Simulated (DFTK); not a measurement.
# InP (F-43m) in DFTK: notebook, part 2 of 2

DFTK 0.8.2. Earlier steps stand in the parts before.

### Step 15. Single point, PBEsol, 25.67 Å³/atom (volume scaled by 1.02)

Contents of run.jl:

```julia
using DFTK
using PseudoPotentialData
using Unitful, UnitfulAtomic
using LinearAlgebra, Printf
include("save.jl")
disable_threading()

# lattice vectors are the columns
lattice = austrip(1u"Å") * [           0.0         2.9305         2.9305;
                   2.9305            0.0         2.9305;
                   2.9305         2.9305            0.0]
symbols   = [:In, :P]
positions = [[0.0, 0.0, 0.0],
             [0.75, 0.75, 0.75]]
pseudopotentials = PseudoFamily("dojo.nc.sr.pbesol.v0_4_1.standard.upf")
elements = Dict(s => ElementPsp(s, pseudopotentials) for s in unique(symbols))
atoms    = [elements[s] for s in symbols]

build_model(lattice, positions; symmetries=true) =
    model_DFT(lattice, atoms, positions;
              functionals=PBEsol(),
              temperature=austrip(0.05u"eV"),
              smearing=Smearing.FermiDirac(),
              symmetries)
Ecut  = 35.0  # hartree
kgrid = [8, 8, 8]
tol   = 1e-6
to_GPa = ustrip(uconvert(u"GPa", 1u"hartree/bohr^3"))

results["points"] = []
for scale in [0.94, 0.96, 0.98, 1.0, 1.02, 1.04, 1.06]
    println("\n=== scale = ", scale)
    model = build_model(cbrt(scale) * lattice, positions)
    basis = PlaneWaveBasis(model; Ecut, kgrid)
    t0 = time()
    scfres = self_consistent_field(basis;
                                   tol,
                                   nbandsalg=AdaptiveBands(model; n_bands_converge=14))
    seconds = time() - t0
    @printf "SCF: %d iterations, %.1f s\n" scfres.n_iter seconds
    forces = compute_forces_cart(scfres)
    stress = compute_stresses_cart(scfres)
    @printf "V = %.5f Å^3  F = %.8f Ha  max force = %.5f eV/Å  p = %.4f GPa\n" ustrip(auconvert(u"Å^3", model.unit_cell_volume)) scfres.energies.total ustrip(auconvert(u"eV/Å", maximum(norm, forces))) (-tr(stress) / 3 * to_GPa)
    push!(results["points"], save_scf!(scfres; forces, stress, d=Dict{String,Any}("seconds" => seconds, "n_matvec" => get(scfres, :n_matvec, 0))))
end

# third-order Birch-Murnaghan fit in x = V^(-2/3)
V = [0.94, 0.96, 0.98, 1.0, 1.02, 1.04, 1.06] * abs(det(lattice))
E = [p["total"] for p in results["points"]]
x = V .^ (-2 / 3)
c = [x .^ 0 x x .^ 2 x .^ 3] \ E
Δ = c[3]^2 - 3c[2] * c[4]
if Δ > 0
    x0 = (-c[3] + sqrt(Δ)) / 3c[4]
    B0 = 4 / 9 * x0^(7 / 2) * (2c[3] + 6c[4] * x0)
    @printf "V0 = %.4f Å^3  B0 = %.2f GPa\n" ustrip(auconvert(u"Å^3", x0^(-3 / 2))) B0 * to_GPa
end
```

Potentials or basis: dojo.nc.sr.pbesol.v0_4_1.standard.upf (PBEsol).

The run is started by

```
julia --threads=1 run.jl  # one pass of the loop, scale = 1.02; save.jl only writes the numbers to a file and isn't shown; printed stress counts tension as positive
```

It converged, with:

| Quantity | Value |
| --- | --- |
| Free energy | -1992.7933 eV |
| Pressure | -0.6 GPa |
| Band gap on the k mesh | 0.51 eV, direct |

Caveat: spin-orbit coupling is left out, which moves the levels of the heavy elements.

### Step 16. Single point, PBEsol, 26.17 Å³/atom (volume scaled by 1.04)

run.jl is that of step 15.

The run is started by

```
julia --threads=1 run.jl  # one pass of the loop, scale = 1.04; save.jl only writes the numbers to a file and isn't shown; printed stress counts tension as positive
```

The run converged. Its results:

```
Free energy            : -1992.7857 eV
Pressure               : -1.8 GPa
Band gap on the k mesh : 0.40 eV, direct
```

Caveat: spin-orbit coupling is left out, which moves the levels of the heavy elements.

### Step 17. Single point, PBEsol, 26.68 Å³/atom (volume scaled by 1.06)

run.jl is that of step 16.

The run is started by

```
julia --threads=1 run.jl  # one pass of the loop, scale = 1.06; save.jl only writes the numbers to a file and isn't shown; printed stress counts tension as positive
```

It converged, with:

- Free energy: -1992.7711 eV
- Pressure: -2.9 GPa
- Band gap on the k mesh: 0.30 eV, direct

Caveat: spin-orbit coupling is left out, which moves the levels of the heavy elements.

### Step 18. Single point, PBEsol

Contents of run.jl:

```julia
using DFTK
using PseudoPotentialData
using Unitful, UnitfulAtomic
using LinearAlgebra, Printf
include("save.jl")
disable_threading()

# lattice vectors are the columns
lattice = austrip(1u"Å") * [           0.0         2.9305         2.9305;
                   2.9305            0.0         2.9305;
                   2.9305         2.9305            0.0]
symbols   = [:In, :P]
positions = [[0.0, 0.0, 0.0],
             [0.75, 0.75, 0.75]]
pseudopotentials = PseudoFamily("dojo.nc.sr.pbesol.v0_4_1.standard.upf")
elements = Dict(s => ElementPsp(s, pseudopotentials) for s in unique(symbols))
atoms    = [elements[s] for s in symbols]

build_model(lattice, positions; symmetries=true) =
    model_DFT(lattice, atoms, positions;
              functionals=PBEsol(),
              temperature=austrip(0.05u"eV"),
              smearing=Smearing.FermiDirac(),
              symmetries)
Ecut  = 35.0  # hartree
kgrid = [8, 8, 8]
tol   = 1e-6
to_GPa = ustrip(uconvert(u"GPa", 1u"hartree/bohr^3"))

model = build_model(lattice, positions)
basis = PlaneWaveBasis(model; Ecut, kgrid)
display(basis)
scfres = self_consistent_field(basis;
                               tol,
                               nbandsalg=AdaptiveBands(model; n_bands_converge=14))
display(scfres.energies)
@printf "Fermi level: %.6f eV\n" ustrip(auconvert(u"eV", something(scfres.εF, NaN)))
forces = compute_forces_cart(scfres)
println("Forces (eV/Å)")
for (s, f) in zip(symbols, forces)
    @printf "%-3s %12.6f %12.6f %12.6f\n" s ustrip.(auconvert.(u"eV/Å", f))...
end
stress = compute_stresses_cart(scfres)
println("Stress (GPa)")
display(round.(stress * to_GPa; digits=4))
println("Levels at the first k-point (eV): ", round.(ustrip.(auconvert.(u"eV", scfres.eigenvalues[1][1:scfres.n_bands_converge])); digits=4))
save_scf!(scfres; forces, stress)
```

Potentials or basis: dojo.nc.sr.pbesol.v0_4_1.standard.upf (PBEsol).

The run is started by

```
julia --threads=1 run.jl  # save.jl only writes the numbers to a file and isn't shown; printed stress counts tension as positive
```

The run converged. Its results:

```yaml
Free_energy: -1992.7931 eV
Pressure: 0.7 GPa
Band_gap_on_the_k_mesh: 0.61 eV, direct
```

Levels at points of the mesh, in eV from the valence-band top:
| k point | band 5 | band 6 | band 7 | band 8 | band 9 | band 10 | band 11 | band 12 | band 13 | band 14 |
| --- | --- | --- | --- | --- | --- | --- | --- | --- | --- | --- |
| (0.00, 0.00, 0.00) | -14.06 | -11.55 | 0.00 | 0.00 | 0.00 | 0.61 | 4.02 | 4.02 | 4.02 | 8.36 |
| (-0.50, 0.00, 0.00) | -14.05 | -9.80 | -5.80 | -0.98 | -0.98 | 1.40 | 4.73 | 4.73 | 6.97 | 9.34 |
| (-0.50, -0.50, 0.00) | -14.02 | -9.14 | -5.81 | -2.35 | -2.35 | 1.63 | 2.16 | 9.11 | 9.51 | 9.51 |

Caveat: spin-orbit coupling is left out, which moves the levels of the heavy elements.

### Step 19. The runs side by side

```csv
task,level,potentials or basis,cell,gap on the mesh (eV),pressure (GPa)
equation of state,PBE,dojo.nc.sr.pbe.v0_4_1.standard.upf (PBE),as given,-,-
single point,PBE,dojo.nc.sr.pbe.v0_4_1.standard.upf (PBE),"atoms moved at random, drawn with an rms of 0.05 Å",0.53,3.8
single point,PBEsol,dojo.nc.sr.pbesol.v0_4_1.standard.upf (PBEsol),as given,0.61,0.7
```

Alike in all rows: no spin polarisation; k mesh 8 × 8 × 8; cutoff (eV) 952; smearing fermi-dirac 0.05 eV.

Caveats: spin-orbit coupling is left out, which moves the levels of the heavy elements (some runs).

Absolute energies hang on the potentials; compare differences alone.

### Step 20. Comparison with measurements

Step 2. Measured bulk modulus of InP: 71 GPa (a printed reference work, data compilation). This calculation gives 60 GPa (-16.0 %). The fit is for a static lattice scaled at fixed shape and fixed fractional positions.

Step 18. Against the measured gap of InP, 1.4236 eV (direct; 1.6 K; a printed reference work, data compilation), the calculated 0.61 eV is off by -0.81 eV. Spin-orbit coupling on In is left out. The value is that of PBEsol, without temperature or zero-point motion. Semilocal functionals fall short of measured gaps as a rule.
